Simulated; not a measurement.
Runs of the program on Ta. The structure is cubic, space group Im-3m (No. 229). The conventional cell has a = 3.303 Å, b = 3.303 Å, c = 3.303 Å, α = 90.00°, β = 90.00°, γ = 90.00°. Ta (site symmetry m-3m) has 8 Ta at 2.86 Å as nearest neighbours.

```csv
task,level,cell,k mesh,cutoff (eV),smearing,phonon path,gap on the mesh (eV),pressure (GPa),relaxed volume (Å³/atom)
relaxation of cell and atoms,LDA,relaxed,11 × 11 × 11,-,fermi-dirac 0.05 eV,-,-,0.0,(b)
band structure,revPBE,as given,11 × 11 × 11,262,fermi-dirac 0.05 eV,-,-,5.1,-
relaxation of cell and atoms,PBE+D4,relaxed,11 × 11 × 11,-,fermi-dirac 0.05 eV,-,-,0.0,17.99
band structure,r2SCAN,as given,11 × 11 × 11,262,fermi-dirac 0.05 eV,-,-,-0.1,-
single point,PBE,as given,11 × 11 × 11,262,gaussian 0.022 eV,-,none,2.1,-
single point,PBE,as given,11 × 11 × 11,262,gaussian 0.021 eV,-,none,2.1,-
single point,PBE,as given,11 × 11 × 11,262,gaussian 0.013 eV,-,none,2.1,-
relaxation of cell and atoms,PBEsol+D4,relaxed,11 × 11 × 11,-,fermi-dirac 0.05 eV,-,-,0.0,17.48
relaxation of cell and atoms,PBEsol+D3(BJ),relaxed,11 × 11 × 11,-,fermi-dirac 0.05 eV,-,-,0.0,17.07
relaxation of cell and atoms,RPBE+D4,relaxed,11 × 11 × 11,-,fermi-dirac 0.05 eV,-,-,0.0,(a)
relaxation of cell and atoms,BLYP,relaxed,11 × 11 × 11,-,fermi-dirac 0.05 eV,-,-,0.0,18.82
```

Alike in all rows: potentials or basis all-electron LAPW, scalar-relativistic; no spin polarisation; basis error allowed 0.001 eV/atom.

Problem. Estimate the missing entries.

Solution. (a) 18.14; (b) 17.20.

Caveats: spin-orbit coupling is left out, which moves the levels of the heavy elements (some runs).

A k mesh can miss the band edges, and the runs leave out spin-orbit coupling on Ta.

A gap of «none» marks a metal or a gap under the smearing width.

The runs don't all hold the same shells in valence.

Cost: 11 timed runs behind this needed 6.4 to 67 s of wall time each (median 26 s), on one thread of Arm Neoverse V2 or Intel Xeon at 2.5 GHz (Skylake/Cascade Lake). Among them: PBE single point (3 runs), 6.4 to 19 s each; revPBE band structure, 23 s; BLYP cell relaxation, 26 s; r2SCAN band structure, 31 s; RPBE+D4 cell relaxation, 50 s; PBEsol+D4 cell relaxation, 67 s. Each time covers all that its run computed. The hosts were shared, so the times are rough. The program was a development build.
